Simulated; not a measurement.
## YbSi₂, a database entry at a rescaled volume

```xyz
6
Lattice="3.8094 0.0000 0.0000 -1.9047 3.2990 0.0000 0.0000 0.0000 8.2794" Properties=species:S:1:pos:R:3 pbc="T T T"
Yb    0.0000    0.0000    0.0000
Yb    0.0000    0.0000    4.1397
Si   -0.0002    2.1994    2.0698
Si   -0.0002    2.1994    6.2095
Si    1.9045    1.0996    2.0698
Si    1.9045    1.0996    6.2095
```

Level: PBE, no spin polarisation; 420 eV; 7×7×3 Γ-centred mesh; fermi-dirac occupations (width 0.1 eV); the program, fixed geometry.

**Stress.** The pressure is 11.1 GPa (compression positive), so with the atoms held at these fractions the cell would first expand. The principal stresses -1.4, 17.3, 17.4 GPa differ, so its shape would change too.
**Electronic structure.** It is a metal, with about 2 states/eV a cell as the mean within 0.25 eV of the Fermi level, mostly Yb f (30 %), Si p (27 %) and Yb d (27 %).
**Formation energy.** -0.35 eV an atom against the elements' usual phases (free molecules for gases, crystals otherwise, with no correction for O₂ or N₂), so it is bound against them; other compounds may still compete. Relaxing would lower it.
**Forces.** Nearly at rest: the largest force is 0.004 eV/Å.

Origin: a database entry at a rescaled volume. Caveats: no spin polarisation, so a magnetic state may lie lower; atoms or cell far from equilibrium; f levels without a U or exact exchange are poorly placed.

Time and hardware: the run behind this (6 atoms in its input) took 44 s of wall time on one thread (processor not recorded). The program was a development build.
